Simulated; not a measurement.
# Band alignment of van der Waals layers

Plane-wave DFT, PBE (D3 dispersion in the geometry where needed), scalar-relativistic PAW potentials, cutoff 420 eV, no spin-orbit coupling; no spin polarisation. Each layer was relaxed alone in vacuum; layers built from a prototype may never have been made or may have a lower form. Levels count down from the vacuum level.

```csv
layer,valence top (eV),conduction bottom (eV)
"HfS₂ (P-3m1 as a slab, built from a prototype)",6.34,5.13
SnS₂ (P-3m1 as a slab),6.77,5.19
ZrS₂ (P-3m1 as a slab),6.40,5.30
"BAs (P-6m2 as a slab, built from a prototype)",4.90,4.14
```

Line the vacuum levels up. What type is each pair, where do electrons and holes collect, and what gap is left across the pair?

| pair | type | electrons | holes | highest valence top to lowest conduction bottom (eV) |
| --- | --- | --- | --- | --- |
| HfS₂ / SnS₂ | II (staggered), close call | SnS₂ | HfS₂ | 1.15 |
| HfS₂ / ZrS₂ | II (staggered), close call | ZrS₂ | HfS₂ | 1.04 |
| HfS₂ / BAs | III (broken) | HfS₂ | BAs | -0.23 |
| SnS₂ / ZrS₂ | I (straddling) | ZrS₂ | ZrS₂ | 1.10 |
| SnS₂ / BAs | III (broken) | SnS₂ | BAs | -0.29 |
| ZrS₂ / BAs | III (broken) | ZrS₂ | BAs | -0.40 |

Electrons fall to the conduction band that lies deepest under vacuum, holes rise to the shallowest valence band. Type II parts the carriers (detectors, tunnel transistors once the gap left is small), type I gathers them (emitters), and in type III charge moves over until a dipole builds up, so the rule fails there. It holds best for weak coupling; no stack was computed, and quasiparticle corrections widen the gap of a free layer by about 1 eV or more. That can turn type III into II. A close call has an offset or a gap across the pair under 0.1 eV in size, or puts a carrier in the layer whose edges move out most (as a rule the one with the wider gap) by a margin that the corrections can undo; such pairs can change type.

Spin-orbit coupling, left out, can lift the valence top by a tenth of an eV or more in selenides, tellurides and layers of other heavy elements.

Cost: about 3.6 core-minutes for the runs cited, on AMD EPYC 7R43 (Zen 3), Intel Xeon 6975P-C (Granite Rapids) (shared hosts).